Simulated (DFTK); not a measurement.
**LaMg under changes of volume**

One of the cells (31.167 Å³/atom); the others are scaled copies at fixed shape and fractional positions:

```
La Mg
1.0
     3.96500    0.00000    0.00000
     0.00000    3.96500    0.00000
     0.00000    0.00000    3.96500
La Mg
1 1
Direct
  0.50000 0.50000 0.50000
  0.00000 0.00000 0.00000
```

* Program: DFTK 0.8.2
* Functional: PBE
* Potentials or basis: dojo.nc.sr.pbe.v0_4_1.standard.upf (PBE)
* Cutoff: 1497 eV
* k mesh: 7 × 7 × 7
* Occupations: fermi-dirac, width 0.05 eV
* Spin: no spin polarisation

| volume (Å³/atom) | energy over the lowest point (meV/atom) | pressure (GPa) |
| --- | --- | --- |
| 29.297 | ? | ? |
| 29.921 | 7.63 | 1.8 |
| 30.544 | 2.33 | 1.0 |
| 31.167 | 0.00 | 0.2 |
| 31.791 | 0.40 | -0.4 |
| 32.414 | 3.29 | -1.0 |
| 33.037 | 8.46 | -1.6 |

Q: What does the run at 29.297 Å³/atom give?

A: Energy over the lowest point 16.20 meV/atom; pressure 2.6 GPa.

Worked out: A Birch-Murnaghan fit of order 3 (a polynomial in V^(-2/3)) to the other rows has its minimum at 31.38 Å³/atom with B0 = V·E''(V) = 34 GPa and B' = 3.5. It gives 16.20 meV/atom at 29.297 Å³/atom, against the run's 16.20, and -dE/dV = 2.6 GPa, against 2.6.

Energies are extrapolated to zero smearing.

Timing: 7 timed runs behind this (PBE single point; inputs of 2 atoms) took 4.2 to 5.1 min of wall time each (median 4.6 min), on one thread of Intel Xeon Platinum 8375C (Ice Lake). Launch command: `julia --threads=1 run.jl`. The hosts were shared with other jobs, which can slow a run.
